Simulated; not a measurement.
# What a change of settings does to a run on HfPt

The cell comes from COD entry 1522741, which wasn't checked; take it as a given geometry.

First run: DFT, LDA, PAW with the program's default frozen-core files, scalar-relativistic.

Command: `dft run input.yaml --threads 1 --pin off --max-ram 2048MiB --backend cpu --events-out ev --progress --plain --runs-dir out` The run took 3.9 s on 1 thread of Intel(R) Xeon(R) 6975P-C (Granite Rapids) (shared host).

```yaml
crystal:
  lattice:
    - [3.23, 0.0, 0.0]
    - [0.0, 3.23, 0.0]
    - [0.0, 0.0, 3.23]
  atoms:
    - { symbol: Hf, position: [0.0, 0.0, 0.0] }
    - { symbol: Pt, position: [0.5, 0.5, 0.5] }
kpoints:
  mp_grid: { grid: [11, 11, 11] }
  band_path:
    path:
      - [0.0, 0.0, 0.0]
      - [0.0, 0.5, 0.0]
      - [0.5, 0.5, 0.0]
      - [0.0, 0.0, 0.0]
      - [0.5, 0.5, 0.5]
      - [0.0, 0.5, 0.0]
      - [0.5, 0.5, 0.5]
      - [0.5, 0.5, 0.0]
    npoints: 5
scf:
  occupations: { method: fermi_dirac, width: 0.03 }
hamiltonian:
  xc: lda
  pseudopotentials: { kind: paw }
output:
  forces: true
  stress: true
  eigenvalues: true
  efg: { contact_densities: true }
  write_density: true
  write_potential: true
  elf: true
  volumetric_format: npy
```

Result: converged; pressure 7.65 GPa; no gap on the k mesh; 6 SCF iterations.

No spin–orbit coupling, which matters for the heavy atoms here.

The input is then changed:

```diff
@@ -8,5 +8,5 @@
     - { symbol: Pt, position: [0.5, 0.5, 0.5] }
 kpoints:
-  mp_grid: { grid: [11, 11, 11] }
+  mp_grid: { grid: [16, 16, 16] }
   band_path:
     path:
@@ -22,4 +22,5 @@
 scf:
   occupations: { method: fermi_dirac, width: 0.03 }
+  initial_density: { chi_scale: 0.0 }
 hamiltonian:
   xc: lda
@@ -30,7 +31,3 @@
   eigenvalues: true
   efg: { contact_densities: true }
-  write_density: true
-  write_potential: true
-  elf: true
-  volumetric_format: npy
```

Q: What does the second run give?

A: It converged; energy at zero smearing -4.0 meV/atom from the first run; pressure 7.52 GPa; no gap on the k mesh; 8 SCF iterations.

The results part of its log:

```
SCF 1 converged in 8 iterations: F = -27723.728265 eV  dr2 = 5.87e-8
  greatest PAW one-centre occupation: 1.000 electrons in one spin orbital (limit 2), on the Pt atom at site 1 (counted from 0), in its partial waves of l = 0
NSCF: frozen V_eff on 36 k-points
SCF converged after 8 iterations
Free energy (F): -27723.728265 eV
Harris-Foulkes:  -27723.728265 eV  (|F-HF|=1.92e-8)
Internal energy: -27723.724211 eV  (E = F + TS)
E sigma→0 (E₀):  -27723.726238 eV
Entropy (-TS):   -0.004054 eV (-2.027 meV/atom)
Fermi energy:    24.113375 eV
--- Per-component energies (eV) ---
  E_band       = 2.128919
  E_kinetic    = 1068.770061
  E_local      = -6108.166967  (includes V_loc(G=0)·N_el)
  E_nonlocal   = -1026.193663
  E_hartree    = 2762.438581
  E_xc         = -561.202430
  E_vxc        = -573.497433  (∫ρ·V_xc dr)
  E_paw        = -15864.671040  (= ΣΔE_a)
  E_vpaw       = 1116.334077  (= ΣTr[D̂ρ^β])
  E_aug_tail   = 0.000180  (compensation charges beyond the density's cutoff)
  E_ewald      = -7997.620045
  E_core_change = 2.921112  (= ΣΔE_core)
  E_smearing   = -0.004054  (= −TS)
  E_closure    = 0.000000  (closes the sum)
  Σ components = -27723.728265   (vs F -27723.728265, Δ=0.00e0)
--- Forces (eV/Å), atoms counted from 1 ---
  atom   1  Hf    -0.00000000    -0.00000000    -0.00000000
  atom   2  Pt     0.00000000    -0.00000000    -0.00000000
  max |Σ_I F_I| component: 3.42e-29 eV/Å
--- Stress (GPa, compression-positive) ---
        7.518687      -0.000000       0.000000
        0.000000       7.518687       0.000000
        0.000000       0.000000       7.518687
  P = ⅓ Tr σ = 7.5187 GPa (75.187 kbar)
--- PAW observables at the nuclei: V_zz in 10²¹ V/m², potentials from the cell's mean, atoms counted from 1 ---
  atom   1  Hf V_zz =    -0.000000   η = 0.0000   by run symmetry: forbidden
            electrostatic potential = -14190.245862 V   contact ρ = 7500253.019137 e/Å³
  atom   2  Pt V_zz =    +0.000000   η = 0.0000   by run symmetry: forbidden
            electrostatic potential = -16127.062725 V   contact ρ = 12038866.016716 e/Å³
--- Band table (eV; the first three rows and the last of 165) ---
  k-point 0: bands = ["-75.0717", "-38.2230", "-29.1907", "-29.1907", "-29.1907", "-6.7669", "-6.7669", "-6.7669", "11.7990", "11.7990", "11.7990", "11.8099", "11.8099", "11.8099", "11.8218", "14.4257", "17.7658", "17.7658", "20.5477", "20.5477", "20.5477", "25.2591", "25.2591", "29.1315", "29.1315", "29.1315", "31.3908"]
  k-point 1: bands = ["-75.0716", "-38.2224", "-29.1921", "-29.1905", "-29.1905", "-6.7831", "-6.7662", "-6.7662", "11.7979", "11.7995", "11.7995", "11.8081", "11.8101", "11.8101", "11.8210", "14.5139", "17.8020", "17.8262", "20.5378", "20.5378", "20.5675", "25.1696", "25.2868", "28.6789", "28.6789", "29.0786", "31.0330"]
  k-point 2: bands = ["-75.0715", "-38.2209", "-29.1964", "-29.1900", "-29.1900", "-6.8290", "-6.7643", "-6.7643", "11.7946", "11.8004", "11.8004", "11.8031", "11.8110", "11.8110", "11.8188", "14.7742", "17.9084", "17.9988", "20.5108", "20.5108", "20.6248", "24.9149", "25.3443", "27.8521", "27.8521", "28.9282", "30.2128"]
  k-point 164: bands = ["-75.0685", "-38.1740", "-29.2265", "-29.2265", "-29.2265", "-7.0831", "-7.0831", "-7.0831", "11.7868", "11.7937", "11.7937", "11.7937", "11.8266", "11.8266", "11.8266", "19.3470", "19.3470", "19.3470", "21.3761", "21.3761", "21.3761", "22.1874", "22.1874", "26.5685", "29.8772", "29.8772", "32.3557"]
```
